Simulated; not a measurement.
**Random displacements in ZrS2**

Computed with an electronic-structure code, DFT PBE, scalar-relativistic, plane waves, PAW. Cutoff 420 eV, Γ-centred 6×6×6 k-points, Gaussian smearing of 0.05 eV. No spin polarisation. Energies are free energies at this smearing, counted from the undisturbed cell; pressure is positive in compression.

Reference structure (as given, not relaxed at this level):

```
Zr S
1.0
     1.81500    3.14367   -5.85000
     1.81500    3.14367    5.85000
     3.63000   -6.28734    0.00000
Zr S
4 8
Cartesian
  1.8150 -3.1437 0.0000
  0.0000 0.0000 0.0000
  3.6300 0.0000 0.0000
  1.8150 3.1437 0.0000
  1.8150 -1.0479 1.4578
  3.6300 -4.1916 1.4578
  3.6300 2.0958 1.4578
  5.4450 -1.0479 1.4578
  5.4450 1.0479 -1.4578
  3.6300 4.1916 -1.4578
  3.6300 -2.0958 -1.4578
  1.8150 1.0479 -1.4578
```

The cell holds layers and no dispersion correction was added, so their binding is poorly described.

The atoms are displaced (Å, in the unstrained cell):

| atom | ux | uy | uz |
| --- | --- | --- | --- |
| Zr1 | 0.300 | 0.166 | 0.220 |
| Zr2 | -0.119 | 0.059 | -0.092 |
| Zr3 | 0.105 | 0.181 | -0.064 |
| Zr4 | -0.240 | 0.168 | -0.115 |
| S5 | -0.149 | -0.236 | 0.087 |
| S6 | 0.082 | -0.130 | 0.037 |
| S7 | 0.196 | 0.054 | -0.013 |
| S8 | 0.004 | -0.185 | -0.141 |
| S9 | -0.145 | 0.029 | -0.212 |
| S10 | -0.283 | 0.026 | 0.153 |
| S11 | 0.053 | -0.082 | 0.108 |
| S12 | 0.195 | -0.050 | 0.033 |

The cell is not strained.

Q: What are the energy change, the stress and the forces?

A: ΔE = 328.9 meV/atom; stress (xx, yy, zz, yz, xz, xy; compression positive) (12.80, 9.38, 10.79, 2.08, 0.15, -1.80) GPa; gap on the mesh 1.04 eV.
```tsv
atom	Fx (eV/Å)	Fy	Fz
Zr1	-3.85	-3.25	-1.14
Zr2	0.73	-0.75	-0.78
Zr3	-0.08	0.59	1.54
Zr4	5.46	-4.99	2.68
S5	-0.14	3.53	1.31
S6	0.11	0.02	0.55
S7	-0.50	-0.92	-0.01
S8	0.06	2.70	2.56
S9	1.28	0.01	0.93
S10	2.70	0.34	-1.92
S11	-3.73	2.70	-5.15
S12	-2.05	0.02	-0.59
```

Cost: 1 run of about 2.4 core-minutes, on Arm Neoverse V2 (shared hosts).